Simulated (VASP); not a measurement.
The system is NbRu.

```
CELL_PARAMETERS angstrom
3.18400 0.00000 0.00000
0.00000 3.18400 0.00000
0.00000 0.00000 3.18400
ATOMIC_POSITIONS crystal
Ru 0.50000 0.50000 0.50000
Nb 0.00000 0.00000 0.00000
```

- Program: VASP 6.6.1
- Task: relaxation of cell and atoms
- Functional: r2SCAN
- Potentials or basis: VASP PAW PBE potentials, release 64 (Ru_pv, Nb_sv)
- Cutoff: 600 eV
- k mesh: 8 × 8 × 8
- Occupations: fermi-dirac, width 0.05 eV
- Spin: no spin polarisation

At the start: pressure -5.0 GPa; volume 16.14 Å³/atom.

**Question.** Where does the relaxation end?

**Answer.** Over 4 steps the energy falls by 5.3 meV/atom and the volume is 15.80 Å³/atom (-2.1 %); space group Pm-3m (No. 221, to 0.05 Å).

The path:
| step | energy change (eV) | largest force (eV/Å) | pressure (GPa) | volume (Å³) |
| --- | --- | --- | --- | --- |
| 1 | 0.0000 | 0.0000 | -4.98 | 32.28 |
| 2 | 0.0588 | 0.0000 | 14.40 | 29.99 |
| 3 | -0.0106 | 0.0000 | -0.13 | 31.62 |
| 4 | -0.0106 | 0.0000 | 0.03 | 31.61 |

Final structure:
```
Ru Nb
1.0
     3.16170    0.00000    0.00000
     0.00000    3.16170    0.00000
     0.00000    0.00000    3.16170
Ru Nb
1 1
Direct
  0.50000 0.50000 0.50000
  0.00000 0.00000 0.00000
```

Caveat: the PAW data sets were made with another functional, which shifts forces and pressure a little.

The r2SCAN cell relaxation behind this (2 atoms in its input) took 3.7 min of wall time on one MPI rank of Intel Xeon Platinum 8488C (Sapphire Rapids). Launch command: `mpirun -np 1 vasp_std > vasp.out`. The host was shared with other jobs.
